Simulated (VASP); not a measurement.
The system is YAlNi.

```
Y Al Ni
1.0
     6.93797    0.00000    0.00000
    -3.46899    6.00846    0.00000
     0.00000    0.00000    3.88789
Y Al Ni
3 3 3
Cartesian
  -2.0226 3.5032 0.0000
  4.0451 0.0000 0.0000
  1.4464 2.5053 0.0000
  1.6134 0.0000 1.9439
  2.6623 4.6112 1.9439
  -0.8067 1.3972 1.9439
  3.4690 2.0028 1.9439
  0.0000 0.0000 0.0000
  0.0000 4.0056 1.9439
```

The cell is a database's computed one.

```yaml
Program: VASP 6.6.1
Task: relaxation of cell and atoms
Functional: LDA
Potentials_or_basis: VASP PAW LDA potentials, release 64 (Y_sv, Al, Ni)
Cutoff: 600 eV
k_mesh: 6 × 6 × 9
Occupations: methfessel-paxton, width 0.1 eV
Spin: no spin polarisation
```

At the start: pressure -5.2 GPa; volume 18.01 Å³/atom.

**Question.** How do energy, volume and symmetry change on relaxing?

**Answer.** Over 9 steps the energy falls by 16.6 meV/atom and the volume is 17.05 Å³/atom (-5.3 %); space group P-62m (No. 189, to 0.05 Å).

The path:
```
step  energy change (eV)  largest force (eV/Å)  pressure (GPa)  volume (Å³)
   1              0.0000                0.1107           -5.17       162.07
   2             -0.0921                0.2067            3.67       148.82
   3             -0.1445                0.1702            0.01       153.58
   4             -0.1444                0.1718            0.13       153.42
   5             -0.1480                0.0818            0.15       153.34
   6             -0.1491                0.0242            0.12       153.27
   7             -0.1494                0.0179           -0.12       153.59
   8             -0.1494                0.0179           -0.11       153.59
   9             -0.1496                0.0072            0.04       153.46
```

Final structure:
```
Y Al Ni
1.0
     6.79952    0.00000    0.00000
    -3.39976    5.88855    0.00000
     0.00000    0.00000    3.83268
Y Al Ni
3 3 3
Direct
  0.00000 0.58265 0.00000
  0.58265 0.00000 0.00000
  0.41735 0.41735 0.00000
  0.23534 0.00000 0.50000
  0.76466 0.76466 0.50000
  0.00000 0.23534 0.50000
  0.66667 0.33333 0.50000
  0.00000 0.00000 0.00000
  0.33333 0.66667 0.50000
```

Timing: the LDA cell relaxation behind this (9 atoms in its input) took 6.9 min (wall time) on 4 MPI ranks of AMD EPYC 9R14 (Zen 4). Launch command: `mpirun -np 4 vasp_std > vasp.out`. The host was shared with other jobs.
